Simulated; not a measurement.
**CrBr2 under changes of volume**

One of the cells (29.557 Å³/atom); the others are scaled copies at fixed shape and fractional positions:

```
Br Cr
1.0
     3.74467   -1.83106    0.00000
     3.74467    1.83106    0.00000
    -0.72685    0.00000    6.46595
Br Cr
2 1
Cartesian
  2.0956 0.0000 4.9579
  4.6669 0.0000 1.5080
  0.0000 0.0000 0.0000
```

The cell is a database's computed one.

| Quantity | Value |
| --- | --- |
| Program | unnamed code |
| Functional | PBE |
| Potentials or basis | built-in PAW |
| Cutoff | 420 eV (not typed: the program's choice for these potentials) |
| k mesh | 8 × 8 × 4 |
| Occupations | fermi-dirac, width 0.05 eV |
| Spin | collinear spin, ferromagnetic start |
| Starting moments | [0.0, 0.0, 3.0] μB |

| volume (Å³/atom) | energy over the lowest point (meV/atom) | pressure (GPa) | largest force (eV/Å) |
| --- | --- | --- | --- |
| 27.783 | 11.13 | 2.4 | 0.314 |
| 28.374 | ? | ? | ? |
| 28.966 | 0.58 | 0.6 | 0.013 |
| 29.557 | 0.00 | -0.2 | 0.136 |
| 30.148 | 2.12 | -0.9 | 0.263 |
| 30.739 | 6.64 | -1.5 | 0.380 |
| 31.330 | 13.31 | -2.1 | 0.488 |

**Question.** What does the run at 28.374 Å³/atom give?

**Answer.** Energy over the lowest point 4.17 meV/atom; pressure 1.4 GPa; largest force 0.152 eV/Å.

Worked out: A Birch-Murnaghan fit of order 3 (a polynomial in V^(-2/3)) to the other rows has its minimum at 29.38 Å³/atom with B0 = V·E''(V) = 37 GPa and B' = 4.6 at fixed shape and positions, which overstates the stiffness. It gives 4.17 meV/atom at 28.374 Å³/atom, against the run's 4.17, and -dE/dV = 1.4 GPa, against 1.4.

Energies are extrapolated to zero smearing.

Caveats: this functional lacks dispersion, which binds the layers, so the pressure and a relaxed spacing across them are unreliable.

Time and hardware: 7 timed runs behind this (PBE single point; inputs of 3 atoms) took 14 to 18 s of wall time each (median 15 s), on one thread of Intel Xeon at 2.3 GHz. Launch command: `dft run input.yaml --threads 1 --pin off --max-ram 3584MiB --backend cpu --events-out ev --progress --plain --runs-dir out`. The hosts were shared, and the program was a development build.
